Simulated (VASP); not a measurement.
# MgO2 (R-3m) in VASP: further runs

One crystal, MgO2, is run at these levels: r2SCAN; tasks: single point.

All numbers are computed with VASP 6.6.1; they aren't measurements. Logs are shortened: lines on timing, memory, paths and dates and some standing lists are left out, and cuts for length are marked.

## Step 1: Starting point

The structure is trigonal, space group R-3m (No. 166). Conventional cell: a = 3.210 Å, b = 3.210 Å, c = 10.482 Å, α = 90.00°, β = 90.00°, γ = 120.00°. Mg (site symmetry -3m) has 6 O at 2.11 Å as nearest neighbours. O (site symmetry 3m) has 1 O at 1.49 Å as nearest neighbours.

The cell comes from a database or a generator and needn't be the stable form of this composition.

## Step 2: Single point, r2SCAN

INCAR reads:

```
SYSTEM = MgO2
PREC = Accurate
ENCUT = 460
EDIFF = 1E-6
ISMEAR = -5
SIGMA = 0.05
LREAL = .FALSE.
LASPH = .TRUE.
NELM = 100
ALGO = Normal
ISIF = 2
LWAVE = .FALSE.
LCHARG = .FALSE.
METAGGA = R2SCAN
LMIXTAU = .TRUE.
NBANDS = 14
ADDGRID = .FALSE.
```

KPOINTS reads:

```
Automatic mesh
0
G
  6 6 6
  0 0 0
```

POSCAR reads:

```
MgO2
1.0
    1.6047610160      0.9265092046      3.4939788749
   -1.6047610160      0.9265092046      3.4939788749
    0.0000000000     -1.8530184092      3.4939788749
Mg O
1 2
Direct
    0.0000000000      0.0000000000      0.0000000000
    0.5712140000      0.5712140000      0.5712140000
    0.4287860000      0.4287860000      0.4287860000
```

Potentials or basis: VASP PAW PBE potentials, release 64 (Mg, O).

On the command line:

```sh
$ cat potpaw_PBE.64/Mg/POTCAR potpaw_PBE.64/O/POTCAR > POTCAR
$ mpirun -np 1 vasp_std > vasp.out
```

OUTCAR:

```text
SYSTEM = MgO2
   PREC = Accurate
   ENCUT = 460
   EDIFF = 1E-6
   ISMEAR = -5
   LREAL = .FALSE.
   LASPH = .TRUE.
   NELM = 100
   ISIF = 2
   METAGGA = R2SCAN

 Found     32 irreducible k-points:

 Following reciprocal coordinates:
            Coordinates               Weight
  0.000000  0.000000  0.000000      1.000000
  0.166667 -0.000000  0.000000      6.000000
  0.333333 -0.000000  0.000000      6.000000
  0.500000 -0.000000  0.000000      3.000000
  0.166667  0.166667  0.000000      6.000000
  0.333333  0.166667  0.000000     12.000000
   k-points           NKPTS =     32   k-points in BZ     NKDIM =     32   number of bands    NBANDS=     14
   number of dos      NEDOS =    301   number of ions     NIONS =      3
   total plane-waves  NPLWV =  21952
   dimension x,y,z NGX =    28 NGY =   28 NGZ =   28
   dimension x,y,z NGXF=    56 NGYF=   56 NGZF=   56
   ions per type =               1   2
   NGX,Y,Z   is equivalent  to a cutoff of  11.77, 11.77, 11.77 a.u.
   NGXF,Y,Z  is equivalent  to a cutoff of  23.54, 23.54, 23.54 a.u.
 SYSTEM =  MgO2
   PREC   = accura    normal or accurate (medium, high low for compatibility)
   ISTART =      0    job   : 0-new  1-cont  2-samecut
   ICHARG =      2    charge: 1-file 2-atom 10-const
   ISPIN  =      1    spin polarized calculation?
   LNONCOLLINEAR =      F non collinear calculations
   LSORBIT =      F    spin-orbit coupling
   LASPH  =      T    aspherical Exc in radial PAW
   ENCUT  =  460.0 eV  33.81 Ry    5.81 a.u.   6.92  6.92  6.92*2*pi/ulx,y,z
   NELM   =    100;   NELMIN=  2; NELMDL= -5     # of ELM steps
   EDIFF  = 0.1E-05   stopping-criterion for ELM
   LREAL  =      F    real-space projection
   EDIFFG = 0.1E-04   stopping-criterion for IOM
   NSW    =      0    number of steps for IOM
   IBRION =     -1    ionic relax: 0-MD 1-quasi-New 2-CG
   NFREE  =      0    steps in history (QN), initial steepest desc. (CG)
   ISIF   =      2    stress and relaxation
   ISYM   =      2    0-nonsym 1-usesym 2-fastsym
   POTIM  = 0.5000    time-step for ionic-motion
   TEBEG  =    0.0;   TEEND  =   0.0 temperature during run
   PSTRESS=    0.0 pullay stress
   NELECT =      14.0000    total number of electrons
   NUPDOWN=      -1.0000    fix difference up-down
   EMIN   =  10.00;   EMAX   =-10.00  energy-range for DOS
   EFERMI =   0.00;   METHOD = LEGACY
   ISMEAR =    -5;   SIGMA  =   0.05  broadening in eV -4-tet -1-fermi 0-gaus
   EFERMI_NEDOS =   21; number of points for ismear=-14 and -15
   IALGO  =     38    algorithm
   IMIX   =      4    mixing-type and parameters
     AMIX     =   0.40;   BMIX     =  1.00
     AMIX_MAG =   1.60;   BMIX_MAG =  1.00
  volume/ion in A,a.u.               =      10.39        70.11
  Fermi-wavevector in a.u.,A,eV,Ry     =   1.253739  2.369222 21.386457  1.571860
  Thomas-Fermi vector in A             =   2.387577
   LORBIT       =      0    0 simple, 1 ext, 2 COOP (PROOUT), +10 PAW based schemes
   METAGGA = R2SCAN    functional components
   LHFCALC =     F    Hartree Fock is set to
   AEXX    =    0.0000 exact exchange contribution
   IVDW    =     0    specifies the selected vdW correction
   LEPSILON=     F    determine dielectric tensor
   LRPA    =     F    only Hartree local field effects (RPA)
 non-spin polarized calculation
 Fermi weights with tetrahedron method with Bloechl corrections
  energy-cutoff  :      460.00
  volume of cell :       31.17
 maximum number of plane-waves:       715
   NGX = 13   NGY = 13   NGZ = 13

 number of electron      14.0000003 magnetization

 Free energy of the ion-electron system (eV)
  ---------------------------------------------------
  ext. energy  EPLUGINS =         0.00000000
  ---------------------------------------------------
  free energy    TOTEN  =       -21.55467393 eV

  energy without entropy =      -21.55467393  energy(sigma->0) =      -21.55467393

 E-fermi :   2.3652     XC(G=0): -10.7484

 val. band max:        2.2235181843   @ k =   0.5000   0.5000   0.5000
 cond. band min:       5.1424578643   @ k =   0.5000   0.5000   0.5000
 fundamental gap:      2.9189396800
 Fermi energy:         2.3651566038

 k-point     1 :       0.0000    0.0000    0.0000
  band No.  band energies     occupation
      1     -20.0397      2.00000
      2     -13.2055      2.00000
      3      -5.3141      2.00000
      4      -1.1932      2.00000
      5      -1.1932      2.00000
      6       1.4016      2.00000
      7       1.4016      2.00000
      8       7.5173      0.00000
      9       7.8068      0.00000
     10      15.3512      0.00000
     11      17.4279      0.00000
     12      18.0411      0.00000
     13      18.0411      0.00000
     14      19.9599      0.00000

 k-point     2 :       0.1667   -0.0000    0.0000
  band No.  band energies     occupation
      1     -19.9220      2.00000
      2     -13.2764      2.00000
      3      -5.1300      2.00000
      4      -1.8817      2.00000
      5      -1.2799      2.00000
      6       1.2485      2.00000
      7       1.2868      2.00000
      8       7.6169      0.00000
      9       8.6558      0.00000
     10      15.4817      0.00000
     11      16.0281      0.00000
     12      17.7911      0.00000
     13      18.8191      0.00000
     14      18.9000      0.00000
[... 37 lines left out ...]
      1     -19.8877      2.00000
      2     -13.4099      2.00000
      3      -4.9241      2.00000
      4      -1.7408      2.00000
      5      -1.4978      2.00000
      6       1.0369      2.00000
      7       1.6161      2.00000
      8       7.2410      0.00000
      9       8.9705      0.00000
     10      14.7129      0.00000
     11      15.9095      0.00000
     12      18.3946      0.00000
     13      18.5648      0.00000
     14      19.1007      0.00000

 k-point     6 :       0.3333    0.1667    0.0000
  band No.  band energies     occupation
      1     -19.6892      2.00000
      2     -13.5679      2.00000
      3      -4.5148      2.00000
      4      -2.6827      2.00000
      5      -1.6682      2.00000
      6       0.7646      2.00000
      7       1.5964      2.00000
      8       7.0776      0.00000
      9      10.4292      0.00000
     10      14.1975      0.00000
     11      15.0241      0.00000
     12      17.9211      0.00000
     13      18.9655      0.00000
     14      19.9768      0.00000

 [... further k-points ...]

------------------------ aborting loop because EDIFF is reached ----------------------------------------

  FORCE on cell =-STRESS in cart. coord.  units (eV):
  Direction    XX          YY          ZZ          XY          YZ          ZX
  --------------------------------------------------------------------------------------
  -------------------------------------------------------------------------------------
  Total       -1.3654385     -1.3654385     -1.2014956      0.0000000     -0.0000000      0.0000000
  in kB      -70.1860979    -70.1860979    -61.7591272      0.0000000     -0.0000000      0.0000000
  external PRESSURE =     -67.3771077 kB  Pullay stress =       0.0000000 kB

 VOLUME and BASIS-vectors are now :
 -----------------------------------------------------------------------------
  energy-cutoff  :      460.00
  volume of cell :       31.17
      direct lattice vectors                 reciprocal lattice vectors
     1.604761016  0.926509205  3.493978875     0.311572873  0.179886682  0.095402218
    -1.604761016  0.926509205  3.493978875    -0.311572873  0.179886682  0.095402218
     0.000000000 -1.853018409  3.493978875     0.000000000 -0.359773364  0.095402218

 POSITION                                       TOTAL-FORCE (eV/Angst)
 -----------------------------------------------------------------------------------
      0.00000      0.00000      0.00000         0.000000      0.000000      0.000000
      0.00000      0.00000      5.98743         0.000000     -0.000000      0.048742
      0.00000      0.00000      4.49451         0.000000      0.000000     -0.048742
 -----------------------------------------------------------------------------------
    total drift:                               -0.000000      0.000000      0.000000

  FREE ENERGIE OF THE ION-ELECTRON SYSTEM (eV)
  ---------------------------------------------------
  free  energy   TOTEN  =       -21.5546739287 eV

  energy  without entropy=      -21.5546739287  energy(sigma->0) =      -21.55467393
```

It took 34 s on 1 thread of Intel Xeon 6975P-C (Granite Rapids), shared host; peak memory 0.16 GiB.

The run converged, but some of its settings lie outside the range that counts as converged, so its numbers aren't taken as properties of the crystal.

What came out:

```
Free energy            : -21.5547 eV
Pressure               : -6.7 GPa
Largest force          : 0.049 eV/Å
Band gap on the k mesh : 2.92 eV, direct
```

Caveat: the cutoff is under 1.25 times the usual one of these potentials, so pressure, stress and relaxed cells hold a basis-set (Pulay) error; the PAW data sets were made with another functional, which shifts forces and pressure a little.

## Step 3: Single point, r2SCAN

INCAR is that of step 2.

KPOINTS is that of step 2.

POSCAR reads:

```
MgO2
1.0
    1.6047610160      0.9265092046      3.4939788749
   -1.6047610160      0.9265092046      3.4939788749
    0.0000000000     -1.8530184092      3.4939788749
Mg O
1 2
Direct
   -0.0073000000      0.0008120000      0.0133860000
    0.5677670000      0.5546040000      0.5878110000
    0.4081100000      0.4159990000      0.4336070000
```

Potentials or basis: VASP PAW PBE potentials, release 64 (Mg, O).

On the command line:

```sh
$ cat potpaw_PBE.64/Mg/POTCAR potpaw_PBE.64/O/POTCAR > POTCAR
$ mpirun -np 1 vasp_std > vasp.out
```

It took 1.8 min on 1 thread of Intel Xeon 6975P-C (Granite Rapids), shared host; peak memory 0.19 GiB.

The run converged, but some of its settings lie outside the range that counts as converged, so its numbers aren't taken as properties of the crystal.

What came out:

* Free energy: -21.4480 eV
* Pressure: -7.7 GPa
* Largest force: 2.034 eV/Å
* Band gap on the k mesh: 2.22 eV, direct

Caveat: the cutoff is under 1.25 times the usual one of these potentials, so pressure, stress and relaxed cells hold a basis-set (Pulay) error; the PAW data sets were made with another functional, which shifts forces and pressure a little.

## Step 4: Single point, r2SCAN

Changes to INCAR since step 3:

```diff
@@ -2,5 +2,5 @@
 PREC = Accurate
-ENCUT = 460
+ENCUT = 520
 EDIFF = 1E-6
-ISMEAR = -5
+ISMEAR = 0
 SIGMA = 0.05
```

KPOINTS is that of step 3.

POSCAR reads:

```
MgO2
1.0
    1.6047610160      0.9265092046      3.4939788749
   -1.6047610160      0.9265092046      3.4939788749
    0.0000000000     -1.8530184092      3.4939788749
Mg O
1 2
Direct
    0.0000000000      0.0000000000      0.0000000000
    0.5712140000      0.5712140000      0.5712140000
    0.4287860000      0.4287860000      0.4287860000
```

On the command line:

```sh
$ cat potpaw_PBE.64/Mg/POTCAR potpaw_PBE.64/O/POTCAR > POTCAR
$ mpirun -np 1 vasp_std > vasp.out
```

It took 45 s on 1 thread of Intel Xeon 6975P-C (Granite Rapids), shared host; peak memory 0.17 GiB.

The run converged, but some of its settings lie outside the range that counts as converged, so its numbers aren't taken as properties of the crystal.

What came out:

| Property | Result |
| --- | --- |
| Free energy | -21.5502 eV |
| Pressure | -5.8 GPa |
| Largest force | 0.050 eV/Å |
| Band gap on the k mesh | 2.92 eV, direct |

Caveat: the PAW data sets were made with another functional, which shifts forces and pressure a little.

## Step 5: Single point, r2SCAN

INCAR is that of step 4.

KPOINTS is that of step 4.

POSCAR reads:

```
MgO2
1.0
    1.6047610160      0.9265092046      3.4939788749
   -1.6047610160      0.9265092046      3.4939788749
    0.0000000000     -1.8530184092      3.4939788749
Mg O
1 2
Direct
   -0.0073000000      0.0008120000      0.0133860000
    0.5677670000      0.5546040000      0.5878110000
    0.4081100000      0.4159990000      0.4336070000
```

On the command line:

```sh
$ cat potpaw_PBE.64/Mg/POTCAR potpaw_PBE.64/O/POTCAR > POTCAR
$ mpirun -np 1 vasp_std > vasp.out
```

Run time: 2.5 min. Hardware: 1 thread of Intel Xeon 6975P-C (Granite Rapids), shared host; peak memory 0.19 GiB.

The run converged, but some of its settings lie outside the range that counts as converged, so its numbers aren't taken as properties of the crystal.

What came out:

* Free energy: -21.4433 eV
* Pressure: -6.8 GPa
* Largest force: 2.036 eV/Å
* Band gap on the k mesh: 2.22 eV, direct

Caveat: the PAW data sets were made with another functional, which shifts forces and pressure a little.
